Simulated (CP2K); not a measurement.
NiO2:

```
CELL_PARAMETERS angstrom
2.81464 0.00000 0.00000
1.40785 2.43724 0.00000
-1.39207 -0.80351 4.52531
ATOMIC_POSITIONS crystal
Ni 0.00000 0.00000 0.00000
O 0.26200 0.26200 0.76900
O 0.73800 0.73800 0.23100
```

Base run:

```yaml
Program: CP2K 2026.2
Functional: r2SCAN
Potentials_or_basis: POTENTIAL_UZH Ni GTH-SCAN-q18, O GTH-SCAN-q6; TZVP-MOLOPT-SR-GTH, TZVP-MOLOPT-SCAN-GTH basis
Density_cutoff: 11565 eV
k_mesh: 11 × 11 × 6
Occupations: fermi-dirac, width 0.05 eV
Spin: collinear spin, ferromagnetic start
Starting_moments: "[1.0, 0.0, 0.0] μB"
```

Its results: pressure -18.4 GPa; largest force 2.162 eV/Å.

Task: The run is repeated on the same cell with these changes: functional from r2SCAN to TASK; eps_default from 1.0E-10 to 1.0E-9. What comes out?

Result: Pressure -9.4 GPa; largest force 2.098 eV/Å.

Caveats: the basis of atomic orbitals isn't converged, which shifts pressures, moduli and gaps; forces of over 1 eV/Å show positions far from the minimum, so gaps and moduli don't describe the material at rest (some runs); the potentials were made for another functional, which shifts forces and pressure (some runs).

Wall-clock times with 3 atoms in the input: TASK band structure, 4.4 min; r2SCAN band structure, 5.6 min. They ran on one thread of Arm Neoverse V2. Launch command: `OMP_NUM_THREADS=1 cp2k.psmp -i nio2_bands.inp -o nio2_bands.out`. The times give a sense of scale, and aren't a controlled comparison. The hosts were shared with other jobs.
